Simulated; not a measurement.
Crystal: LiO.

```
O Li
1.0
     2.67161    0.00000    0.00000
     0.00000    2.67161    0.00000
     0.00000    0.00000    2.13188
O Li
1 1
Direct
  0.50000 0.50000 0.50000
  0.00000 0.00000 0.00000
```

The cell comes from a database or a generator and needn't be the stable form of this composition.

* Program: an electronic-structure code
* Task: relaxation of cell and atoms
* Functional: HSEsol
* Potentials or basis: built-in PAW
* Cutoff: 420 eV (not typed: the program's choice for these potentials)
* k mesh: 5 × 5 × 6
* Occupations: fermi-dirac, width 0.05 eV
* Spin: no spin polarisation

At the start: volume 7.61 Å³/atom.

**Question.** How do energy, volume and symmetry change on relaxing?

**Answer.** It ends after 9 steps and the volume is 6.83 Å³/atom (-10.2 %); space group P4/mmm (No. 123, to 0.05 Å).

The path:
| step | energy change (eV) | largest force (eV/Å) | volume (Å³) |
| --- | --- | --- | --- |
| 1 | 0.0000 | 0.0000 | 15.22 |
| 2 | -0.1348 | 0.0000 | 14.88 |
| 3 | -0.1929 | 0.0000 | 14.10 |
| 4 | -0.1999 | 0.0000 | 13.72 |
| 5 | -0.2001 | 0.0000 | 13.70 |
| 6 | -0.2002 | 0.0000 | 13.70 |
| 7 | -0.1983 | 0.0000 | 13.70 |
| 8 | -0.1984 | 0.0000 | 13.67 |
| 9 | -0.1983 | 0.0000 | 13.67 |

Final structure:
```
O Li
1.0
     2.67230    0.00000    0.00000
     0.00000    2.67230    0.00000
     0.00000    0.00000    1.91401
O Li
1 1
Direct
  0.50000 0.50000 0.50000
  0.00000 0.00000 0.00000
```

Caveat: the k mesh is coarse (spacing up to 0.49 Å⁻¹), so the values aren't converged, least of all with exact exchange; the plane-wave basis is chosen anew once the cell has moved, so the energies of steps on either side of that aren't comparable; the pressure holds a Pulay correction of +0.7 GPa for the finite cutoff; the PAW data sets come from PBE, with cores solved anew for the run's functional, which leaves a small shift of forces and pressure.

Run time: the HSEsol cell relaxation behind this (2 atoms in its input) took 72 s on one NVIDIA H100 GPU, with 2 threads of AMD EPYC 7R13 (Zen 3). The host was shared, so the time is rough. The program was a development build.
